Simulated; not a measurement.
Si3Bi4O12, one structure, two calculations

Cell: a Materials Project structure (computed, not necessarily an observed phase), atoms as given.

Space group I-43d (No. 220); a = 10.2679 Å.

| site | Wyckoff | site symmetry | x | y | z |
| --- | --- | --- | --- | --- | --- |
| Si | 12a | -4.. | 0.0000 | 0.2500 | 0.3750 |
| Bi | 16c | .3. | 0.9183 | 0.4183 | 0.0817 |
| O | 48e | 1 | 0.1312 | 0.2882 | 0.0601 |

One atom of each set is listed; the run and its k-mesh use a cell of 38 atoms with edges of 8.89, 8.89, 8.89 Å.

First run. Computed with an electronic-structure code: DFT, PBE, plane waves and PAW, scalar-relativistic, 420 eV cutoff, Γ-centred 3×3×3 k-points, Fermi–Dirac smearing 0.02 eV.

| site | V_zz (10²¹ V/m²) | η |
| --- | --- | --- |
| Si | 0.47 | 0.00 |
| Bi | -30.8 | 0.00 |
| O | 6.48 | 0.85 |

Second run. The same atoms and settings, except that the functional is r2SCAN and the cutoff is 500 eV.

(1) What does the second run give?

Results:

(1) 

```csv
site,V_zz,η,change of V_zz
Si,0.48,0.00,+0.01
Bi,-34.7,0.00,-3.84
O,6.47,0.82,-0.01
```

The largest change of V_zz is on Bi, from -30.8 to -34.7. In per cent, |V_zz| changes by +12 on Bi, 0 on O (all sites that start above 0.5).

Spin–orbit coupling is left out, which by the program's warning shifts gradients at and beside heavy atoms such as Bi by some per cent, and by up to a factor of two.
For the first run: At this cell the principal stresses reach 5 GPa in size with PBE, which can matter for small gradients.

Of two timed runs behind this (inputs of 38 atoms), the shorter took 64 s of wall time and the longer 1.9 min, on one thread of Intel Xeon Platinum 8259CL (Skylake/Cascade Lake). Launch command: `dft run input.yaml --threads 1 --pin off --max-ram 2560MiB --backend cpu --events-out ev --progress --plain --runs-dir out`. The hosts were shared with other jobs. The program was a development build.
